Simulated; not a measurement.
input.yaml for CaGaSiH

```yaml
crystal:
  lattice:
    - [4.0911015028, 0.0, 0.0]
    - [-2.0455507514, 3.5429978309, 0.0]
    - [0.0, 0.0, 4.7628]
  atoms:
    - { symbol: Ca, position: [0.3333333333, 0.6666666667, 0.0] }
    - { symbol: Ga, position: [0.0, 0.0, 0.5568] }
    - { symbol: Si, position: [0.6666666667, 0.3333333333, 0.4337] }
    - { symbol: H, position: [0.0, 0.0, 0.925] }
basis:
  ecutwfc: 420
kpoints:
  mp_grid: { kspacing: 1.1 }
hamiltonian:
  xc: pbe
  hubbard: { sites: [{ species: Ga, l: d, u_eff: 2.4 }] }
scf:
  occupations: { method: gaussian, width: 0.011 }
output:
  forces: true
  stress: true
  eigenvalues: true
  dos: { projected: true }
magnetization:
  spin_polarized: true
  initial_magnetization: 2.0
```

Command:

```bash
dft run input.yaml --threads 1 --pin off --max-ram 1331MiB --backend cpu --events-out ev --progress --plain --runs-dir out
```

From the log (HF is the Harris–Foulkes energy, dr2 the density residual in eV):

```text
Pseudopotential: H, paw, valence charge 1, recommended cutoff 420 eV (normal)
Crystal: 4 atoms, lattice volume = 69.036 Å³
Basis set: ecut = 420 eV, 1347 PW (Γ), exchange–correlation on 60×60×64 points (8 copies of the dense FFT grid, shifted against one another)
Bands: 19, of which v1, the nominal top of the filled ones, is band 14 counted from 1 (13 counted from 0)
Symmetry: 6 space group operations
Space group: P3m1 (ITA 156), of the structure as read, at distance tolerance 4.1e-5 Å
k-points: 4 of 8
Initial density: superposition of atomic densities
Starting moments: Σ|m| = 2 μB on 4 of 4 sites
SCF iter   1: HF=-6250.822222 eV  Δρ=4.76e-2 (↑4.76e-2 ↓3.12e-2) dr2=2.53e0  dr2_m=5.78e-1  M=2.000 μB ∫|m|=2.000 μB
spin=Collinear: Resta preconditioning applied to the charge; magnetization (m = ρ↑ − ρ↓) channel mixes plain (no charge-response kernel on spin).
SCF iter   2: HF=-6251.459776 eV  Δρ=2.12e-2 (↑1.85e-2 ↓2.12e-2) dr2=9.83e-1  dr2_m=6.74e-2  M=0.747 μB ∫|m|=0.752 μB
SCF iter   3: HF=-6251.441199 eV  Δρ=1.89e-2 (↑1.55e-2 ↓1.89e-2) dr2=5.41e-1  dr2_m=7.62e-2  M=0.250 μB ∫|m|=0.286 μB
SCF iter   4: HF=-6251.433282 eV  Δρ=1.04e-2 (↑8.62e-3 ↓1.04e-2) dr2=8.21e-2  dr2_m=3.74e-2  M=0.250 μB ∫|m|=0.276 μB
   ...
SCF iter  17: F=-6251.561441 eV  HF=-6251.561441 eV  Δρ=1.42e-7 (↑1.37e-7 ↓1.42e-7) dr2=4.25e-11  dr2_m=4.59e-12  M=0.000 μB ∫|m|=0.000 μB
SCF 1 converged in 17 iterations: F = -6251.561441 eV  dr2 = 4.25e-11
Bands: 44, of which v1, the nominal top of the filled ones, is band 14 counted from 1 (13 counted from 0)
Initial density: read from a saved state, or passed on in memory by an earlier SCF of this step, an earlier step, the calling program or the single point that the run made first
SCF iter   1: HF=-6251.561439 eV  Δρ=6.73e-7  dr2=1.64e-10
eigensolver tolerance schedule: the retry pair's looser diagonalisation over-reported the residual by 1105506.47 of it (diagonalisation noise at an unbounded share of the residual, at the tolerance the schedule requests for it); recorded, not acted on — ethr = c·dr2/N_el stays at c = 1.0e-1
SCF iter   2: F=-6251.561441 eV  HF=-6251.561441 eV  Δρ=2.22e-7  dr2=2.39e-11
SCF 2 converged in 2 iterations: F = -6251.561441 eV  dr2 = 2.39e-11
an SCF without moments, with the run's symmetry operations kept, reached no lower state that the run goes on to. This is no proof of a minimum. Whole fillings of corrected shells: none was tried
WARN: the starting moments were not kept: the SCF closed with an absolute magnetisation of 5.5e-6 μB, where they sum to 2 μB in size (4 sites). That is at most 0.1 of that sum. Measured as dr2_m measures the in/out step, that magnetisation stands 1.9e-12 eV from none, at or under the dr2_threshold of 1.0e-7 eV: it is no larger than a step whose dr2_m would equal this threshold. The system may hold no moment …
SCF converged after 17 iterations
Magnetization: 0.0000 μB (14.0000 up, 14.0000 down)
Absolute magnetization: 0.0000 μB (∫|ρ↑−ρ↓|, with the PAW one-centre terms)
Per-site moments (μB) at R_I (Å): [(2.1801e-7, 0.9854), (3.9344e-8, 0.7233), (-1.2226e-6, 1.0038), (-2.1145e-7, 0.7233)]
Free energy (F): -6251.561441 eV
E sigma→0 (E₀):  -6251.561441 eV
Fermi energy:    8.194660 eV
--- Forces (eV/Å), atoms counted from 1 ---
  atom   1  Ca     0.00000000     0.00000000    -0.50816070
  atom   2  Ga     0.00000000     0.00000000     0.04276864
  atom   3  Si     0.00000000     0.00000000     0.21575118
  atom   4  H      0.00000000     0.00000000     0.24963672
--- Stress (GPa, compression-positive) ---
        2.339163       0.000000       0.000000
        0.000000       2.339163       0.000000
        0.000000       0.000000       0.901676
  P = ⅓ Tr σ = 1.8600 GPa (18.600 kbar)
```

The inputs are trials, many of them unsound on purpose. Their numbers show the effect of the settings and aren't properties of the material. The starting moments weren't kept. Under a U the state reached may not be the lowest.

Wall times with 4 atoms in the input: PBE single point, 8.8 s; PBE+U single point, 15 s. They ran on one thread (processor not recorded). The times give a sense of scale, and aren't a controlled comparison. The program was a development build.
